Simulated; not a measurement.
ZrS3 under changes of volume

One of the cells (21.559 Å³/atom); the others are scaled copies at fixed shape and fractional positions:

```xyz
8
Lattice="5.1785 0.0000 0.0000 0.0000 3.6516 0.0000 -1.1882 0.0000 9.1208" Properties=species:S:1:pos:R:3 pbc="T T T"
Zr    3.2901    0.9129    3.1760
Zr    0.7002    2.7387    5.9448
S     2.2588    2.7387    1.6070
S     1.7315    0.9129    7.5138
S     3.2899    2.7387    5.0419
S     0.7004    0.9129    4.0789
S    -0.3281    0.9129    7.5164
S     4.3184    2.7387    1.6044
```

The cell comes from a database or a generator and needn't be the stable form of this composition.

| Item | Value |
| --- | --- |
| Program | unnamed code |
| Functional | PBEsol |
| Potentials or basis | built-in PAW |
| Cutoff | 420 eV (not typed: the program's choice for these potentials) |
| k mesh | 5 × 7 × 3 |
| Occupations | fermi-dirac, width 0.05 eV |
| Spin | no spin polarisation |

```csv
volume (Å³/atom),energy over the lowest point (meV/atom),pressure (GPa),gap on the mesh (eV),largest force (eV/Å)
20.266,8.43,3.8,0.97,1.195
20.697,1.30,1.5,1.00,0.844
21.128,0.00,-0.5,1.03,0.533
21.559,3.96,-2.4,1.06,0.310
21.990,12.63,-4.0,1.08,0.315
22.422,?,?,?,?
22.853,42.29,-6.9,1.12,0.733
```

Question: What does the run at 22.422 Å³/atom give?

Answer: Energy over the lowest point 25.55 meV/atom; pressure -5.5 GPa; gap on the mesh 1.11 eV; largest force 0.506 eV/Å.

Worked out: A Birch-Murnaghan fit of order 3 (a polynomial in V^(-2/3)) to the other rows has its minimum at 21.01 Å³/atom with B0 = V·E''(V) = 98 GPa and B' = 4.2 at fixed shape and positions, which overstates the stiffness. It gives 25.57 meV/atom at 22.422 Å³/atom, against the run's 25.55, and -dE/dV = -5.5 GPa, against -5.5. A straight line through the other rows of the gap, of slope 1.26 eV per unit of ln V, gives 1.10 eV, against the run's 1.11.

Energies are extrapolated to zero smearing.

Caveats: odd divisions of the mesh miss points on the zone boundary, where band edges often lie, so the gap on the mesh can be too wide; this functional lacks dispersion, which binds the layers, so the pressure and a relaxed spacing across them are unreliable; the PAW data sets come from PBE, with cores solved anew for the run's functional, which leaves a small shift of forces and pressure; forces of over 1 eV/Å show positions far from the minimum, so gaps and moduli don't describe the material at rest (some runs).

A mesh can miss the band edges. Spin-orbit coupling on Zr is left out.

Time and hardware: 7 timed runs behind this (PBEsol single point; inputs of 8 atoms) took 3.6 to 5.5 s of wall time each (median 3.8 s), on 4 threads of Arm Neoverse V1. Launch command: `dft run input.yaml --threads 4 --pin off --max-ram 11264MiB --backend cpu --events-out ev --progress --plain --runs-dir out`. The hosts were shared with other jobs. The program was a development build.
